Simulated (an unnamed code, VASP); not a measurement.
## Two plane-wave programs on CuO

Contents of INCAR:

```
  ALGO = Normal
  EDIFF = 1E-7
  ENCUT = 520
  GGA = PE
  ISIF = 2
  ISMEAR = 0
  LASPH = True
  LCHARG = False
  LREAL = False
  LWAVE = False
  NBANDS = 16
  NELM = 80
  PREC = Accurate
  SIGMA = 0.1
```

The input KPOINTS:

```
k-points
0
Gamma
  18 18 18
```

File POSCAR:

```
CuO
1.0
    0.0000000000      2.0457610680      2.0457610680
    2.0457610680      0.0000000000      2.0457610680
    2.0457610680      2.0457610680      0.0000000000
Cu O
1 1
Direct
    0.0000000000      0.0000000000      0.0000000000
    0.5000000000      0.5000000000      0.5000000000
```

Input for the unnamed code:

```yaml
crystal:
  lattice:
    - [0.0, 2.045761068, 2.045761068]
    - [2.045761068, 0.0, 2.045761068]
    - [2.045761068, 2.045761068, 0.0]
  atoms:
    - { symbol: Cu, position: [0.0, 0.0, 0.0] }
    - { symbol: O, position: [0.5, 0.5, 0.5] }
basis:
  ecutwfc: 420
kpoints:
  mp_grid: { grid: [18, 18, 18] }
hamiltonian:
  xc: pbe
scf:
  occupations: { method: gaussian, width: 0.1 }
output:
  forces: true
  stress: true
  eigenvalues: true
```

Alike in both runs: task single point; functional PBE; k mesh 18 × 18 × 18; occupations gaussian, width 0.1 eV; no spin polarisation.

|  | VASP | unnamed code |
| --- | --- | --- |
| version | VASP 6.6.1 | unnamed code |
| potentials or method | VASP PAW PBE potentials, release 64 (Cu, O) | scalar-relativistic, plane waves, PAW |
| plane-wave cutoff (eV) | 520 | 420 |
| valence electrons in the cell | 17 | 25 |

|  | VASP | unnamed code | unnamed code less VASP |
| --- | --- | --- | --- |
| gap on the k mesh at the Fermi level (eV) | none | none | - |
| pressure (GPa) | 25.8 | 25.1 | -0.62 |

A gap of «none» marks a metal or a gap that the smearing closes. The two sets of potentials don't hold the same shells in valence.

Caveats: so large a pressure means that the cell lies far from this level's equilibrium, or that cutoff or potentials fall short (VASP); an odd number of electrons without spin polarisation forces a metal; a magnetic or distorted state may lie lower; the run has no spin polarisation; semilocal functionals often make such compounds metallic where correlation or magnetic order opens a gap, which also shifts bond lengths.

How long it took:

|  | unnamed code | VASP |
| --- | --- | --- |
| wall time | 6.4 s | not given |
| run on | 1 thread | 1 core |
| processor | not recorded | Intel Xeon Platinum 8488C (Sapphire Rapids) |
| launch command | `dft run input.yaml --threads 1 --pin off --max-ram 2560MiB --backend cpu --events-out ev --progress --plain --runs-dir out` | `mpirun -np 1 vasp_std > vasp.out` |

Each run was timed once on a shared host, so it is rough. A time includes anything else that the run computed. The unnamed code was a development build. These times show the scale of the cost.
